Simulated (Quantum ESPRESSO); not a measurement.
# BaHCl under changes of volume

One of the cells (23.323 Å³/atom); the others are scaled copies at fixed shape and fractional positions:

```
Ba Cl H
1.0
     4.40800    0.00000    0.00000
     0.00000    4.40800    0.00000
     0.00000    0.00000    7.20200
Ba Cl H
2 2 2
Direct
  0.50000 0.00000 0.78500
  0.00000 0.50000 0.21500
  0.50000 0.00000 0.35000
  0.00000 0.50000 0.65000
  0.50000 0.50000 0.00000
  0.00000 0.00000 0.00000
```

| Property | Result |
| --- | --- |
| Program | Quantum ESPRESSO 7.5 |
| Functional | LDA |
| Potentials or basis | GBRV 1.5 LDA |
| Cutoff | 612 eV |
| Density cutoff | 4898 eV |
| k mesh | 6 × 6 × 4 |
| Occupations | fermi-dirac, width 0.05 eV |
| Spin | no spin polarisation |

| volume (Å³/atom) | energy over the lowest point (meV/atom) | pressure (GPa) | gap on the mesh (eV) |
| --- | --- | --- | --- |
| 21.924 | 0.00 | -0.7 | 2.78 |
| 22.390 | 3.28 | -1.6 | 2.86 |
| 22.857 | 8.80 | -2.3 | 2.93 |
| 23.323 | 16.26 | -2.9 | 2.99 |
| 23.789 | 25.52 | -3.5 | 3.06 |
| 24.256 | 36.33 | -4.0 | 3.11 |
| 24.722 | ? | ? | ? |

Question: What does the run at 24.722 Å³/atom give?

Answer: Energy over the lowest point 48.52 meV/atom; pressure -4.4 GPa; gap on the mesh 3.15 eV.

Worked out: A Birch-Murnaghan fit of order 3 (a polynomial in V^(-2/3)) to the other rows has its minimum at 21.55 Å³/atom, just outside them, with B0 = V·E''(V) = 44 GPa and B' = 4.4 at fixed shape and positions, which overstates the stiffness. It gives 48.52 meV/atom at 24.722 Å³/atom, against the run's 48.52, and -dE/dV = -4.4 GPa, against -4.4. A straight line through the other rows of the gap, of slope 3.27 eV per unit of ln V, extrapolates to 3.18 eV, against the run's 3.15.

Energies are extrapolated to zero smearing.

Caveats: spin-orbit coupling is left out, which moves the levels of the heavy elements.

A mesh can miss the band edges.

Run times: 7 timed runs behind this (LDA single point; inputs of 6 atoms) needed 28 to 36 s of wall time each (median 32 s), on 2 MPI ranks of Intel Xeon 6975P-C (Granite Rapids). Launch command: `OMP_NUM_THREADS=1 mpirun -n 2 pw.x -nk 2 -in pw.in > pw.out`. The hosts were shared, so the times are rough.
